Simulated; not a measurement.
# AlHO₂ — 27Al NMR of the central transition

Cell: a structure deposited in the COD, its atoms then relaxed with PBE in this cell.

```cif
data_structure
_symmetry_space_group_name_H-M 'P 1'
_symmetry_Int_Tables_number 1
_cell_length_a 9.3900
_cell_length_b 2.8330
_cell_length_c 4.3740
_cell_angle_alpha 90.000
_cell_angle_beta 90.000
_cell_angle_gamma 90.000
_cell_volume 116.36
loop_
_atom_site_label
_atom_site_type_symbol
_atom_site_fract_x
_atom_site_fract_y
_atom_site_fract_z
_atom_site_occupancy
Al1 Al 0.85749 0.25000 0.04997 1
Al2 Al 0.14251 0.75000 0.95003 1
Al3 Al 0.64251 0.75000 0.54997 1
Al4 Al 0.35749 0.25000 0.45003 1
H5 H 0.09342 0.25000 0.41566 1
H6 H 0.90658 0.75000 0.58434 1
H7 H 0.40658 0.75000 0.91566 1
H8 H 0.59342 0.25000 0.08434 1
O9 O 0.19618 0.25000 0.70004 1
O10 O 0.80382 0.75000 0.29996 1
O11 O 0.30382 0.75000 0.20004 1
O12 O 0.69618 0.25000 0.79996 1
O13 O 0.05522 0.25000 0.19791 1
O14 O 0.94478 0.75000 0.80209 1
O15 O 0.44478 0.75000 0.69791 1
O16 O 0.55522 0.25000 0.30209 1
```

Atom numbers follow the list; atoms alike are taken as one site, whose name carries the number of the first.

Method: Kohn–Sham DFT, PBE, plane waves and PAW, scalar-relativistic, 420 eV cutoff, Γ-centred 3×8×6 k-points, Fermi–Dirac smearing 0.02 eV.

27Al has I = 5/2 and Q = 146.6 mb (Pyykkö 2018); at 14.1 T its Larmor frequency is ν₀ = 156.6 MHz. Only the quadrupole interaction is simulated: positions count from each site's isotropic chemical shift, and J coupling is left out, as are shift anisotropy and dipolar coupling, which fast spinning averages.

Q: Simulate the second-order pattern (fast magic-angle spinning, Gaussian broadening 0.01 kHz) of site Al (6 O at 1.86–1.97 Å).

A: The calculation gives C_Q = 2.47 MHz and η = 0.71, so ν_Q = 0.371 MHz and the centre of gravity lies at -1.75 ppm (-0.273 kHz).

offset (kHz), height and a bar:
```
  -0.6702          0 
  -0.6522          0 
  -0.6341          4 #
  -0.6161          8 ##
  -0.5980          8 ##
  -0.5800          8 ##
  -0.5619         10 ###
  -0.5439         20 ######
  -0.5258         21 ######
  -0.5078         22 ######
  -0.4897         23 #######
  -0.4717         24 #######
  -0.4536         25 #######
  -0.4356         26 ########
  -0.4175         28 ########
  -0.3995         30 #########
  -0.3814         33 ##########
  -0.3634         38 ###########
  -0.3453         80 ########################
  -0.3273        100 ##############################
  -0.3092         75 #######################
  -0.2912         70 #####################
  -0.2731         71 #####################
  -0.2551         82 #########################
  -0.2370         84 #########################
  -0.2190         64 ###################
  -0.2009         55 #################
  -0.1829         50 ###############
  -0.1649         46 ##############
  -0.1468         42 #############
  -0.1288         40 ############
  -0.1107         38 ###########
  -0.0927         36 ###########
  -0.0746         34 ##########
  -0.0566         32 ##########
  -0.0385         31 #########
  -0.0205         29 #########
  -0.0024          8 ##
   0.0156          0 
   0.0337          0
```

At this cell the PBE pressure is 7 GPa, so with PBE the cell would grow if it were relaxed.

The relaxation (7 steps) took 53 s of wall time (53 s of CPU time) and 0.46 GiB at its peak, on 1 thread of Arm Neoverse V2 (aarch64; 8 cores open to the job, memory cap 2.5 GiB, no GPU), a shared host with a load of 0.4 a core.
